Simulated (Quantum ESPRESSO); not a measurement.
TiPbO3:

```xyz
5
Lattice="3.8796 0.0000 0.0000 0.0000 3.8796 0.0000 0.0000 0.0000 4.2859" Properties=species:S:1:pos:R:3 pbc="T T T"
Pb    0.0000    0.0000    0.5297
Ti    1.9398    1.9398    2.4966
O     1.9398    1.9398    4.2678
O     1.9398    0.0000    2.1179
O     0.0000    1.9398    2.1179
```

The cell is a database's computed one.

| Quantity | Value |
| --- | --- |
| Program | Quantum ESPRESSO 7.5 |
| Task | phonons |
| Functional | PBE |
| Potentials or basis | SSSP 1.3 efficiency PBE |
| Cutoff | 748 eV |
| Density cutoff | 5987 eV |
| k mesh | 6 × 6 × 4, shifted |
| Occupations | fermi-dirac, width 0.05 eV |
| Spin | no spin polarisation |
| Mixing beta | 0.5 |
| Most SCF iterations | 120 |
| SCF threshold | 1e-09 Ry |

The cell and the atoms were relaxed first, to 14.02 Å³/atom (a = 3.840 Å, b = 3.840 Å, c = 4.754 Å, α = 90.00°, β = 90.00°, γ = 90.00°), and the response was taken there.

The first run showed a gap, so the response started from a second, tighter run with fixed occupations.

**Question.** Where do the zone-centre optical modes lie?

**Answer.** E at 95 cm⁻¹ (IR and Raman); A1 at 167 cm⁻¹ (IR and Raman); E at 240 cm⁻¹ (IR and Raman); E at 256 cm⁻¹ (IR and Raman); B1 at 262 cm⁻¹ (Raman); A1 at 401 cm⁻¹ (IR and Raman); E at 497 cm⁻¹ (IR and Raman); A1 at 747 cm⁻¹ (IR and Raman). Polar modes are given without the macroscopic field (transverse values).

Optical modes at Γ, degenerate ones joined, polar ones without the macroscopic field:
```csv
cm⁻¹,components,symmetry,active in,"IR intensity, summed ((D/Å)²/amu)"
95,2,E,IR and Raman,7.55
167,1,A1,IR and Raman,5.43
240,2,E,IR and Raman,56.60
256,2,E,IR and Raman,29.93
262,1,B1,Raman,0.00
401,1,A1,IR and Raman,12.07
497,2,E,IR and Raman,24.66
747,1,A1,IR and Raman,28.16
```

Zone-centre frequencies without and with the macroscopic field along z (cm⁻¹):
```csv
,optical modes in rising order
without,95 95 167 240 240 256 256 262 401 497 497 747
with the field,95 95 208 240 240 256 256 262 458 497 497 853
```

Time and hardware: the PBE phonon run behind this needed 55 min on one thread of Arm Neoverse V1. The host was shared, so the time is rough.
